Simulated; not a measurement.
A plane-wave DFT run (scalar-relativistic PAW potentials unless the input names others): input and command.

```yaml
crystal:
  lattice:
    - [2.9808366864, -0.0159280157, -0.0040934288]
    - [0.0245210204, 2.9807453853, -0.0040684051]
    - [0.010657137, 0.010542851, 5.2451608246]
  atoms:
    - { symbol: Cu, position: [0.5, 0.0, 0.5], spin: 2.0 }
    - { symbol: Cu, position: [0.0, 0.5, 0.0] }
    - { symbol: O, position: [0.0002557447, 0.9997386954, 0.2500003708] }
    - { symbol: O, position: [0.9997442553, 0.0002613046, 0.7499996292] }
basis:
  ecutwfc: 420
kpoints:
  mp_grid: { grid: [16, 16, 10] }
hamiltonian:
  xc: pbesol
scf:
  occupations: { method: gaussian, width: 0.15 }
  max_iter: 80
output:
  forces: true
  eigenvalues: true
  stress: true
```

```bash
dft run input.yaml --threads 2 --pin off --max-ram 5120MiB --backend cpu --events-out ev --progress --plain --runs-dir out
```

Task: What will the program do with this input?

Result: The program refuses it, because of a moment without spin polarisation (crystal.atoms[0].spin: not typed → 2.0). Without that key it is accepted.

Abridged log:
```
Error: inconsistent input (magnetization.spin_polarized): false but per-atom `spin:`, `per_species`, `initial_magnetization`, `magnetic_field`, or `spin_locking` is set
```